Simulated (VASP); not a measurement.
The system is BaHI.

```
Ba I H
1.0
     4.82800    0.00000    0.00000
     0.00000    4.82800    0.00000
     0.00000    0.00000    7.86700
Ba I H
2 2 2
Direct
  0.50000 0.00000 0.81000
  0.00000 0.50000 0.19000
  0.50000 0.00000 0.32000
  0.00000 0.50000 0.68000
  0.50000 0.50000 0.00000
  0.00000 0.00000 0.00000
```

- Program: VASP 6.6.1
- Task: single point
- Functional: PBE
- Potentials or basis: VASP PAW PBE potentials, release 64 (Ba_sv, I, H)
- Cutoff: 520 eV
- k mesh: 6 × 6 × 4
- Occupations: fermi-dirac, width 0.05 eV
- Spin: no spin polarisation

On this cell: pressure -0.5 GPa; largest force 0.604 eV/Å; band gap on the k mesh 2.37 eV, direct.

The same run follows on a disturbed copy (atoms moved at random, drawn with an rms of 0.05 Å):

```
Ba I H
1.0
     4.82800    0.00000    0.00000
     0.00000    4.82800    0.00000
     0.00000    0.00000    7.86700
Ba I H
2 2 2
Direct
  0.50137 0.99895 0.80709
  0.00122 0.49508 0.18648
  0.49771 0.01268 0.32030
  0.99213 0.49251 0.67698
  0.49351 0.49167 0.00456
  0.99966 0.99159 0.99850
```

Task: What changes?

Result: The energy moves by +0.3 meV/atom; pressure -0.5 GPa; largest force 0.643 eV/Å; band gap on the k mesh 2.39 eV, direct.

Forces in eV/Å, atoms in the order of the input:
```
Ba  -0.090 -0.073  0.633
Ba  -0.045  0.123 -0.548
I    0.021 -0.198  0.433
I    0.084  0.075 -0.394
H    0.034  0.044 -0.098
H   -0.004  0.029 -0.026
```

Stress tensor (GPa, compression positive):
```
-0.48  0.00 -0.01
 0.00 -0.40 -0.15
-0.01 -0.15 -0.49
```

Caveats: spin-orbit coupling is left out, which moves the levels of the heavy elements.

A k mesh can miss the band edges.

Timing: of two timed runs behind this (PBE single point; inputs of 6 atoms), the shorter needed 2.6 min of wall time and the longer 3.8 min, on one MPI rank of Intel Xeon Platinum 8559C (Emerald Rapids). Launch command: `mpirun -np 1 vasp_std > vasp.out`. The hosts were shared with other jobs.
